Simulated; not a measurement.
**Al2Ru: how the occupation rule moves the results**

Method: DFT PBE, scalar-relativistic, plane waves, PAW.

```yaml
crystal:
  lattice:
    - [-1.56042, 1.56042, 4.22181]
    - [1.56042, -1.56042, 4.22181]
    - [1.56042, 1.56042, -4.22181]
  atoms:
    - { symbol: Al, position: [0.65920, 0.65920, 0.00000] }
    - { symbol: Al, position: [0.34080, 0.34080, 0.00000] }
    - { symbol: Ru, position: [0.00000, 0.00000, 0.00000] }
```

| Quantity | Value |
| --- | --- |
| plane-wave cutoff | 420 eV |
| Γ-centred k-mesh | 18×18×18 |
| spin treatment | unpolarised |

The atoms stay fixed while the occupation rule is varied. ΔE is the energy extrapolated to zero smearing, less that of the reference run (18×18×18 Γ-centred mesh, Gaussian smearing 0.1 eV). The cell isn't necessarily relaxed at this level. Pressure is positive in compression.

```csv
"rule, width (eV)",ΔE (meV/atom),"ΔF, free energy (meV/atom)",P (GPa),largest change of a force component (eV/Å)
Gaussian 0.1,0.00,0.00,3.99,0.000
Gaussian 0.02,-0.01,0.18,3.99,0.008
Gaussian 0.05,-0.01,0.14,3.99,0.005
Fermi–Dirac 0.02,-0.01,0.14,3.99,0.005
Fermi–Dirac 0.5,?,?,?,?
Methfessel–Paxton 0.02,-0.01,0.18,3.99,0.009
Methfessel–Paxton 0.3,?,?,?,?
Methfessel–Paxton 0.5,?,?,?,?
cold 0.01,?,?,?,?
cold 0.02,-0.01,0.18,3.99,0.009
cold 0.05,-0.01,0.18,3.99,0.006
cold 0.5,-1.50,5.10,3.81,0.071
tetrahedron,-0.01,0.18,3.99,0.009
```

Question: Fill in the withheld rows.

Answer: The withheld rows:

| rule, width (eV) | ΔE (meV/atom) | ΔF, free energy (meV/atom) | P (GPa) | largest change of a force component (eV/Å) |
| --- | --- | --- | --- | --- |
| Fermi–Dirac 0.5 | 32.4 | -120 | 6.72 | 0.062 |
| Methfessel–Paxton 0.3 | 0.33 | 1.25 | 3.96 | 0.005 |
| Methfessel–Paxton 0.5 | 1.60 | 4.09 | 3.92 | 0.007 |
| cold 0.01 | -0.01 | 0.18 | 3.99 | 0.009 |

Cost: 13 timed runs behind this (PBE single point; inputs of 3 atoms) took 11 to 20 s of wall time each (median 15 s), on one thread of Intel Xeon at 2.7 GHz. Launch command: `dft run input.yaml --threads 1 --pin off --max-ram 2560MiB --backend cpu --events-out ev --progress --plain --runs-dir out`. The hosts were shared with other jobs. The program was a development build.
